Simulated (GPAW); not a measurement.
## TiO: single point with PBE

TiO:

```
CELL_PARAMETERS angstrom
4.98909 0.00000 0.00000
-2.49454 4.32068 0.00000
0.00000 0.00000 2.87331
ATOMIC_POSITIONS crystal
Ti 0.00000 0.00000 0.00000
Ti 0.33333 0.66667 0.50000
Ti 0.66667 0.33333 0.50000
O 0.00000 0.39444 0.00000
O 0.39444 0.00000 0.00000
O 0.60556 0.60556 0.00000
```

The cell comes from a database or a generator and needn't be the stable form of this composition.

```
Program             : GPAW 26.7.0
Task                : single point
Functional          : PBE
Potentials or basis : GPAW PAW data sets (gpaw-data 1.2.1)
Cutoff              : 800 eV
Basis               : pw
k mesh              : 6 × 6 × 9
Occupations         : fermi-dirac, width 0.05 eV
Spin                : no spin polarisation
```

The pressure is 3.5 GPa. The largest force is 0.018 eV/Å. The band gap on the k mesh is none (metal or under the smearing width).

Forces on the atoms (eV/Å):
```
Ti   0.000  0.000  0.000
Ti   0.000  0.000  0.000
Ti   0.000  0.000  0.000
O   -0.009  0.016  0.000
O    0.018  0.000  0.000
O   -0.009 -0.016  0.000
```

Stress tensor (GPa, compression positive):
```
3.89 0.00 0.00
0.00 3.89 0.00
0.00 0.00 2.77
```

Levels at points of the mesh, in eV from the Fermi level:
```
           k point  band 23  band 24  band 25  band 26  band 27  band 28  band 29  band 30  band 31  band 32
(0.00, 0.00, 0.00)    -5.86    -5.54    -3.42    -0.84    -0.82    -0.82     0.32     0.32     0.77     0.77
(0.50, 0.50, 0.00)    -6.02    -5.25    -2.51    -2.06    -1.77     0.35     0.92     1.09     1.34     1.37
```

It took 110 s on 1 thread of Arm Neoverse V2, with other jobs on the host, peak memory 0.3 GiB.

Caveat: semilocal functionals often make such compounds metallic where correlation or magnetic order opens a gap, which also shifts bond lengths.
